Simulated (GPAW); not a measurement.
Runs of GPAW 26.7.0 on Fe. It takes space group Im-3m (No. 229, cubic). Conventional cell: a = 2.886 Å, b = 2.886 Å, c = 2.886 Å, α = 90.00°, β = 90.00°, γ = 90.00°. Around Fe (site symmetry m-3m) lie 8 Fe at 2.50 Å. 

```tsv
task	level	cell	optimizer	fmax	max steps	convergence	gap on the mesh (eV)	pressure (GPa)	moment (μB)	relaxed volume (Å³/atom)
relaxation of cell and atoms	PBEsol+D4	relaxed	BFGS	0.02 eV/Å	60	density=1e-05 forces=0.0001	none	-0.2	2.05	10.81
relaxation of cell and atoms	PBEsol+D3(BJ)	relaxed	BFGS	0.02 eV/Å	60	density=1e-05 forces=0.0001	none	-0.3	2.04	10.71
relaxation of cell and atoms	PBEsol	relaxed	BFGS	0.02 eV/Å	60	density=1e-05 forces=0.0001	none	-0.2	(b)	(a)
relaxation of cell and atoms	PBEsol+D3	relaxed	BFGS	0.02 eV/Å	60	density=1e-05 forces=0.0001	none	-0.3	2.04	10.71
single point	PBEsol	cell strained at random at fixed volume	-	-	-	-	none	-15.8	2.26	-
relaxation of cell and atoms	PBEsol+D3(BJ)+ATM	relaxed	BFGS	0.02 eV/Å	60	density=1e-05 forces=0.0001	none	-0.2	2.05	10.76
single point	PBEsol	as given	-	-	-	-	none	-16.0	2.26	-
```

Alike in all rows: potentials or basis PAW data sets generated in the run's folder for this functional, pw; spin collinear, ferromagnetic start; k mesh 13 × 13 × 13; cutoff (eV) 600; smearing fermi-dirac 0.05 eV.

Problem. Fill in the values left out.

Solution. (a) 10.95; (b) 2.07.

Caveats: each step starts from the last one's moments, so a moment once lost doesn't come back (some runs); the real-space grid changes only in steps as the cell moves (some runs); pairwise dispersion overbinds metals, which lowers pressure and volume (some runs); so large a pressure means that the cell lies far from this level's equilibrium, or that cutoff or potentials fall short (some runs).

A gap of «none» marks a metal or a gap under the smearing width.

Runs at the PBE level aren't shown here.

Time and hardware: 7 timed runs behind this took 21 s to 3.6 min of wall time each (median 78 s), on one thread of Arm Neoverse V1 or Arm Neoverse V2. Among them: PBEsol+D3 cell relaxation, 78 s; PBEsol+D3(BJ) cell relaxation, 78 s; PBEsol cell relaxation, 78 s; PBEsol+D4 cell relaxation, 89 s; PBEsol single point (2 runs), 21 s to 3.6 min each. This isn't a like-for-like benchmark. The hosts were shared with other jobs, which can slow a run.
